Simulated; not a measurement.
An input (plane waves, PAW) for PtTe that has something wrong with it:

```yaml
crystal:
  lattice:
    - [1.98606392171, 1.146654539811, 6.912845647403]
    - [-1.98606392171, 1.146654539811, 6.912845647403]
    - [0.0, -2.293309079671, 6.912845647394]
  atoms:
    - { symbol: Te, position: [0.5957823496, 0.5957823496, 0.5957823496] }
    - { symbol: Te, position: [0.4042176504, 0.4042176504, 0.4042176504] }
    - { symbol: Pt, position: [0.8693599822, 0.8693599822, 0.8693599822], spin: 2.0 }
    - { symbol: Pt, position: [0.1306400178, 0.1306400178, 0.1306400178], spin: 2.0 }
basis:
  ecutwfc: 500
  ecutrho_ratio: 4
kpoints:
  mp_grid: { grid: [10, 10, 10] }
hamiltonian:
  xc: r2scan
scf:
  occupations: { method: fermi_dirac, width: 0.3 }
  n_extra_bands: 0
  max_iter: 80
output:
  forces: true
  stress: true
magnetization:
  spin_polarized: true
```

Launched as:
```sh
dft run input.yaml --threads 4 --pin off --max-ram 7168MiB --backend cpu --events-out ev --progress --plain --runs-dir out
```

What is wrong with it?

Too few bands. Against the sound input: scf.n_extra_bands: 0; scf.occupations: {"method": "gaussian", "width": 0.05} → {"method": "fermi_dirac", "width": 0.3} (the cap on iterations is only a precaution).

What the program printed:

```
Error: inconsistent input (scf.n_extra_bands): n_bands = 34 cannot host the net starting moment |Σ_I m_I| = 4.0000 μB: with N_el = 68 the majority spin channel must hold (N_el + |M|)/2 = 36.0000 electrons at no more than one per band — at least 36 bands (34 bands cap the reachable moment at 2·n_bands − N_el = 0.0000 μB); raise scf.n_extra_bands until at least 36 bands are solved (omitted, it auto-derives to 47)
```

The input was refused before any iteration. It ran for 0.13 s on 4 threads of Arm Neoverse V2 (shared host), peak memory 0.093 GiB. The run before the change (r²SCAN, 500 eV, 10×10×10 mesh) gave:

| run | P (GPa) | gap on the mesh (eV) | cell moment (μB) | largest force component (eV/Å) |
| --- | --- | --- | --- | --- |
| sound | 0.0 | metal | 0.00 | 0.005 |

The two runs also differ in their start: the sound one had the moments 0.00, 0.00, 0.05, 0.05 μB typed, and went on from the state of an earlier run.

The chain of runs began from a cell as deposited in COD, expanded in volume. Of that entry: the entry's cell lengths or inner coordinates differ somewhat from later room-temperature determinations.

Of that run: The structure is layered, and this functional has no dispersion term, so the layers' spacing is poorly fixed, often too long, and so is what hangs on it.
